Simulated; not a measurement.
LiPb: levels along high-symmetry lines

```xyz
2
Lattice="3.5220 0.0000 0.0000 0.0000 3.5220 0.0000 0.0000 0.0000 3.5220" Properties=species:S:1:pos:R:3 pbc="T T T"
Li    1.7610    1.7610    1.7610
Pb    0.0000    0.0000    0.0000
```

Atom numbers follow the list: Li1, Pb2.

The conventional cell has a = 3.522 Å, b = 3.522 Å, c = 3.522 Å, α = 90.00°, β = 90.00°, γ = 90.00°. Li (atom 1) is surrounded by 8 Pb at 3.05 Å. Pb (atom 2) is surrounded by 8 Li at 3.05 Å.

The cell is COD entry 1522614, as deposited and not checked against the literature; nothing was relaxed. It is an old determination, and later ones may differ.

No spin–orbit coupling, which matters for the heavy atoms here.

These are results of DFT, PBE, all-electron LAPW, scalar-relativistic, not measurements.

Sampling and basis: a Γ-centred 10×10×10 k mesh, Fermi–Dirac smearing of 0.03 eV, basis error target 0.5 meV/atom, no spin polarisation.

Points in fractions of the reciprocal vectors of this cell: Γ (0, 0, 0), X (0, 0.5, 0), M (0.5, 0.5, 0), R (0.5, 0.5, 0.5). The path joins them by straight lines in the order Γ–X–M–Γ–R–X–R–M; legs that retrace an earlier one aren't tabulated. Energies are in eV from the Fermi level.

**Question.** Metal or insulator at this level of theory?

**Answer.** No gap opens: metallic or semimetallic.

**Question.** Tabulate bands 16 to 22, counted from the lowest band of the run, along the path.

**Answer.** 
| k (1/Å) | point | band 16 | band 17 | band 18 | band 19 | band 20 | band 21 | band 22 |
| --- | --- | --- | --- | --- | --- | --- | --- | --- |
| 0.00 | Γ | -16.62 | -16.62 | -10.52 | 2.33 | 2.33 | 2.33 | 5.58 |
| 0.13 |  | -16.62 | -16.62 | -10.47 | 1.70 | 2.40 | 2.40 | 5.73 |
| 0.25 |  | -16.63 | -16.62 | -10.32 | 0.47 | 2.61 | 2.61 | 5.82 |
| 0.38 |  | -16.65 | -16.62 | -10.07 | -0.83 | 2.95 | 2.95 | 5.88 |
| 0.51 |  | -16.67 | -16.61 | -9.75 | -2.03 | 3.41 | 3.41 | 5.94 |
| 0.64 |  | -16.68 | -16.61 | -9.40 | -3.03 | 3.94 | 3.94 | 5.99 |
| 0.76 |  | -16.66 | -16.61 | -9.10 | -3.73 | 4.45 | 4.45 | 6.04 |
| 0.89 | X | -16.65 | -16.61 | -8.97 | -3.99 | 4.70 | 4.70 | 6.05 |
| 1.02 |  | -16.64 | -16.62 | -8.92 | -3.94 | 3.70 | 4.77 | 6.57 |
| 1.15 |  | -16.63 | -16.63 | -8.76 | -3.81 | 2.22 | 4.97 | 5.49 |
| 1.27 |  | -16.64 | -16.60 | -8.49 | -3.59 | 0.76 | 4.50 | 5.29 |
| 1.40 |  | -16.66 | -16.57 | -8.14 | -3.33 | -0.56 | 3.63 | 5.69 |
| 1.53 |  | -16.67 | -16.53 | -7.74 | -3.06 | -1.68 | 2.93 | 6.11 |
| 1.66 |  | -16.68 | -16.50 | -7.39 | -2.85 | -2.47 | 2.46 | 6.46 |
| 1.78 | M | -16.69 | -16.49 | -7.24 | -2.77 | -2.77 | 2.29 | 6.60 |
| 1.96 |  | -16.68 | -16.51 | -7.54 | -2.62 | -2.50 | 2.63 | 6.29 |
| 2.14 |  | -16.67 | -16.57 | -8.21 | -2.17 | -1.87 | 3.60 | 5.45 |
| 2.32 |  | -16.66 | -16.65 | -8.96 | -1.45 | -1.09 | 4.45 | 5.02 |
| 2.50 |  | -16.65 | -16.65 | -9.62 | -0.49 | -0.21 | 3.57 | 6.15 |
| 2.69 |  | -16.63 | -16.63 | -10.11 | 0.63 | 0.78 | 2.89 | 6.20 |
| 2.87 |  | -16.62 | -16.62 | -10.42 | 1.75 | 1.79 | 2.47 | 5.93 |
| 3.05 | Γ | -16.62 | -16.62 | -10.52 | 2.33 | 2.33 | 2.33 | 5.58 |
| 3.27 |  | -16.63 | -16.63 | -10.37 | 1.82 | 1.82 | 1.86 | 6.30 |
| 3.49 |  | -16.65 | -16.65 | -9.91 | 0.90 | 0.90 | 1.01 | 7.72 |
| 3.71 |  | -16.68 | -16.68 | -9.15 | 0.11 | 0.11 | 0.20 | 7.68 |
| 3.93 |  | -16.64 | -16.64 | -8.15 | -0.44 | -0.41 | -0.41 | 5.70 |
| 4.15 |  | -16.56 | -16.56 | -7.02 | -0.81 | -0.63 | -0.63 | 4.09 |
| 4.37 |  | -16.51 | -16.51 | -6.04 | -0.78 | -0.61 | -0.61 | 2.96 |
| 4.59 | R | -16.49 | -16.49 | -5.64 | -0.56 | -0.56 | -0.56 | 2.53 |
| 4.77 |  | -16.51 | -16.49 | -5.91 | -0.96 | -0.56 | -0.40 | 2.64 |
| 4.95 |  | -16.56 | -16.51 | -6.56 | -1.74 | -0.37 | 0.08 | 2.95 |
| 5.13 |  | -16.64 | -16.54 | -7.32 | -2.50 | 0.14 | 0.84 | 3.47 |
| 5.31 |  | -16.68 | -16.58 | -8.01 | -3.14 | 0.97 | 1.85 | 4.20 |
| 5.49 |  | -16.64 | -16.61 | -8.54 | -3.61 | 2.10 | 3.01 | 5.16 |
| 5.67 |  | -16.64 | -16.62 | -8.86 | -3.90 | 3.51 | 4.14 | 6.32 |
| 5.85 | X | -16.65 | -16.61 | -8.97 | -3.99 | 4.70 | 4.70 | 6.05 |
| 7.11 | R | -16.49 | -16.49 | -5.64 | -0.56 | -0.56 | -0.56 | 2.53 |
| 7.24 |  | -16.50 | -16.49 | -5.77 | -0.77 | -0.77 | -0.27 | 2.52 |
| 7.37 |  | -16.54 | -16.49 | -6.09 | -1.24 | -1.24 | 0.53 | 2.48 |
| 7.50 |  | -16.59 | -16.49 | -6.46 | -1.73 | -1.73 | 1.66 | 2.42 |
| 7.62 |  | -16.65 | -16.49 | -6.79 | -2.17 | -2.17 | 2.37 | 3.03 |
| 7.75 |  | -16.70 | -16.49 | -7.04 | -2.50 | -2.50 | 2.33 | 4.51 |
| 7.88 |  | -16.69 | -16.49 | -7.19 | -2.70 | -2.70 | 2.30 | 5.90 |
| 8.01 | M | -16.69 | -16.49 | -7.24 | -2.77 | -2.77 | 2.29 | 6.60 |

Cost: the run behind this (2 atoms in its input) took 16 s on one thread (processor not recorded). Launch command: `dft run input.yaml --threads 1 --pin off --max-ram 2048MiB --backend cpu --events-out ev --progress --plain --runs-dir out`. The program was a development build.
